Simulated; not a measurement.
# All-electron card of SrGaGeH

```
CELL_PARAMETERS angstrom
4.22210 0.00000 0.00000
-2.11105 3.65645 0.00000
0.00000 0.00000 4.96910
ATOMIC_POSITIONS crystal
Sr 0.00000 0.00000 0.00000
Ga 0.66667 0.33333 0.55850
Ge 0.33333 0.66667 0.44020
H 0.66667 0.33333 0.90560
```

Atom numbers follow the list: Sr1, Ga2, Ge3, H4.

The cell is COD entry 4124013, as deposited and not checked against the literature; nothing was relaxed.

Methods: DFT, PBE, all-electron LAPW, scalar-relativistic; DFT, PBE, PAW with the program's default frozen-core files, scalar-relativistic.

For LAPW: a Γ-centred 8×8×6 k mesh, Fermi–Dirac smearing of 0.03 eV, basis error target 1 meV/atom, no spin polarisation. PAW takes a cutoff of 420 eV at this cell. The runs share mesh, smearing and spin set-up. Values come from LAPW unless marked.

```
Pressure at this cell                                                                                                  : 1.38 GPa
Band gap                                                                                                               : 0.52 eV, direct at A (0, 0, 0.5)
Stress xx, yy, zz (compression positive)                                                                               : 1.40, 1.40, 1.33 GPa
Largest force                                                                                                          : 0.177 eV/Å on H4
Löwdin charges (with 0.24 e of the cell spilling out of the atomic basis, so their sizes and signs hang on that basis) : Sr1 1.75, Ga2 -0.43, Ge3 -0.77, H4 -0.31 e
Bader charges (from the PAW run)                                                                                       : Sr1 +1.36, Ga2 +0.19, Ge3 -0.98, H4 -0.58 e
Volume per atom                                                                                                        : 19.18 Å³
```

Run times: of two timed runs behind this (inputs of 4 atoms), the shorter took 39 s of wall time and the longer 75 s, on one thread of Intel Xeon 6975P-C (Granite Rapids). Launch command: `dft run input.yaml --threads 1 --pin off --max-ram 3072MiB --backend cpu --events-out ev --progress --plain --runs-dir out`. The hosts were shared, and the program was a development build.
